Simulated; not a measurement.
ScCl, DFT, PBEsol, all-electron LAPW, scalar-relativistic, run on 1 thread of Arm Neoverse V1 on a shared host.

The cell is COD entry 4343683, as deposited and not checked against the literature; nothing was relaxed. The listed cell was then made from it by scaling, straining or moving an atom.

Command: `dft run input.yaml --threads 1 --pin off --max-ram 4096MiB --backend cpu --events-out ev --progress --plain --runs-dir out`

```yaml
crystal:
  lattice:
    - [1.7306930784, 0.9992161147, 8.8735527542]
    - [-1.7306930784, 0.9992161147, 8.8735527542]
    - [0.0, -1.9984322294, 8.8735527542]
  atoms:
    - { symbol: Sc, position: [0.2137, 0.2137, 0.2137] }
    - { symbol: Sc, position: [0.7863, 0.7863, 0.7863] }
    - { symbol: Cl, position: [0.3914, 0.3914, 0.3914] }
    - { symbol: Cl, position: [0.6086, 0.6086, 0.6086] }
kpoints:
  mp_grid: { grid: [10, 10, 10] }
  band_path:
    path:
      - [0.0, 0.0, 0.0]
      - [0.5, 0.5, 0.5]
      - [0.8248799117, 0.1751200883, 0.5]
      - [0.5, -0.1751200883, 0.1751200883]
      - [0.5, 0.0, 0.0]
      - [0.0, 0.0, 0.0]
      - [0.3375600441, -0.3375600441, 0.0]
      - [0.6624399559, 0.0, 0.3375600441]
      - [0.5, 0.0, 0.5]
    npoints: 5
scf:
  occupations: { method: fermi_dirac, width: 0.02 }
hamiltonian:
  xc: pbesol
  pseudopotentials: { kind: all_electron, lapw: { basis_error: 0.001 } }
output:
  forces: true
  stress: true
  eigenvalues: true
```

(1) How large is the problem that the program sets up?

(2) About how long does it take, and how much memory does it use?

Results:

(1) 116 irreducible k-points, 717 plane waves at Γ, 32 bands.

(2) 110 s of wall time for 13 SCF iterations, with a peak of 0.7 GiB. Times on shared machines scatter by tens of per cent.
